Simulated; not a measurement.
SnSeS: the effect of functional

The system is SnSeS.

```
Sn Se S
1.0
     3.68344    0.00000    0.00000
    -1.84172    3.18995    0.00000
     0.00000    0.00000    6.23411
Sn Se S
1 1 1
Direct
  0.33333 0.66667 0.00765
  0.00000 0.00000 0.75771
  0.66667 0.33333 0.23464
```

The cell comes from a database or a generator and needn't be the stable form of this composition.

The cell isn't the ideal one: volume scaled by 0.94.

Alike in all runs:

* Program: an electronic-structure code
* Task: single point
* Potentials or basis: all-electron LAPW, scalar-relativistic
* Cutoff: 250 eV (chosen from the basis error)
* Basis error allowed: 0.002 eV/atom
* k mesh: 8 × 8 × 4
* Occupations: fermi-dirac, width 0.05 eV
* Spin: no spin polarisation

```csv
functional,gap on the mesh (eV),pressure (GPa),largest force (eV/Å)
LDA,0.95,2.1,0.56
PBEsol,?,?,?
r2SCAN,1.43,5.0,0.66
```

Task: What does the run with functional PBEsol give?

Result: gap on the mesh 1.03 eV; pressure 4.0 GPa; largest force 0.70 eV/Å.

Caveats: spin-orbit coupling is left out, which moves the levels of the heavy elements; this functional lacks dispersion, which binds the layers, so the pressure and a relaxed spacing across them are unreliable (some runs).

A k mesh can miss the band edges.

Wall times with 3 atoms in the input: LDA single point, 19 s; PBEsol single point, 19 s; r2SCAN single point, 22 s. They ran on 2 threads of Arm Neoverse V2. Each time covers all that its run computed. The hosts were shared, so the times are rough. The program was a development build.
